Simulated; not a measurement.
# K: from pressures at one cell to lattice constants

```yaml
crystal:
  lattice:
    - [0.00000, 3.39187, 3.39187]
    - [3.39187, 0.00000, 3.39187]
    - [3.39187, 3.39187, 0.00000]
  atoms:
    - { symbol: K, position: [0.00000, 0.00000, 0.00000] }
```

The cell is the one relaxed in the Materials Project (mp-10157), not relaxed further here; entries there can be hypothetical.

All-electron LAPW, scalar-relativistic.

Settings: a Γ-centred 11×11×11 k mesh, Fermi–Dirac smearing of 0.05 eV, basis error target 1 meV/atom, no spin polarisation.

With r²SCAN, a Birch–Murnaghan fit over five volumes gives V0 = 76.81 Å³/atom, B0 = 3.4 GPa and B0′ = 3.60. At the listed cell (78.05 Å³/atom) the functionals give these pressures:

```
functional  P (GPa)
    r²SCAN    -0.05
       LDA    -0.59
    PBEsol    -0.29
       PBE    -0.17
```

(1) Taking the stiffness at this cell, B = B0 + B0′P = 3.2 GPa, to hold for all functionals, estimate each one's zero-pressure volume for this shape.

(2) A second PBE run at V/V(cell) = 1.04 gives -0.28 GPa. Use both PBE points to improve its estimate.

Results:

(1) Murnaghan's form from the cell, V0 = V (1 − B0′P/B)^(−1/B0′), gives PBEsol 72.27, PBE 74.37 Å³/atom, against 76.81 for r²SCAN; in length, PBEsol -2.0 %, PBE -1.1 % from r²SCAN. Each functional's own stiffness differs, by 20 to 30 % at times, and the shifts of volume are uncertain by as much. LDA lies too far from zero pressure for this estimate.

(2) The mean modulus over that step is −ΔP/Δln V = 3 GPa. A Murnaghan curve with the same B0′ through both points has B0 = 3 GPa and V0 = 73.94 Å³/atom, which replaces the first estimate of 74.37.

Cost: 9 timed runs behind this took 1.9 to 3.3 s of wall time each (median 2.6 s), on one thread of Intel Xeon Platinum 8488C (Sapphire Rapids), where recorded. Some hosts were shared with other jobs. The program was a development build.
